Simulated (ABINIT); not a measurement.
Write the native input for ABINIT 10.8.3 (patched build) that does the following.

```yaml
Task: equation of state
Functional: PBE
Potentials_or_basis: JTH PAW PBE v2.0
Cutoff: 408 eV
k_mesh: 10 × 10 × 6
Occupations: fermi-dirac, width 0.05 eV
Spin: no spin polarisation
Fine-grid_cutoff: 816.342 eV
```

The system is TiMo.

```xyz
2
Lattice="1.5936 -2.3604 0.0000 1.5936 2.3604 0.0000 0.0000 0.0000 4.2507" Properties=species:S:1:pos:R:3 pbc="T T T"
Mo    0.0000    0.0000    0.0000
Ti    1.5936    0.0000    2.1254
```

The cell comes from a database or a generator and needn't be the stable form of this composition.

The input as run:

run.abi

```
ndtset 7
getwfk -1
scalecart1 3*0.9795861087
scalecart2 3*0.9864848297
scalecart3 3*0.9932883884
scalecart4 3*1.0000000000
scalecart5 3*1.0066227096
scalecart6 3*1.0131594038
scalecart7 3*1.0196128224

pp_dirpath "./"
pseudos "Mo.GGA_PBE-JTH.xml, Ti.GGA_PBE-JTH.xml"

acell 3*1.0
rprim
     3.0114146399    -4.4605527150     0.0000000000
     3.0114146399     4.4605527150     0.0000000000
     0.0000000000     0.0000000000     8.0326994735
ntypat 2
znucl 42 22
natom 2
typat 1 2
xred
     0.0000000000     0.0000000000     0.0000000000
     0.5000000000     0.5000000000     0.5000000000
chkprim 0
chksymtnons 0
tolsym 1.0e-6

ecut 15.0
pawecutdg 30.0
pawxcdev 0

kptopt 1
ngkpt 10 10 6
nshiftk 1
shiftk 0.0 0.0 0.0

ixc 11

nband 17
occopt 3
tsmear 0.05 eV

nstep 100
tolvrs 1.0e-9

iomode 3
prtwf 1
prtden 0
prteig 0
prtebands 0
enunit 1
```

Potentials or basis: JTH PAW PBE v2.0.

Run with:

```sh
$ abinit run.abi > log 2>&1
```

Results of the run:

| Item | Value |
| --- | --- |
| Equilibrium volume | 15.99 Å³/atom |
| Bulk modulus at fixed shape and positions | 174 GPa |
| Pressure derivative of the bulk modulus | 3.8 |

Caveat: pressures at fixed basis lie under the slope of the energies; the cell was scaled at fixed shape and fractional positions, which overstates the stiffness of a crystal with free parameters, most of all of layers and chains.

Wall time 4.3 min on 1 thread of Arm Neoverse V1, with other jobs on the host, peak memory 0.17 GiB.
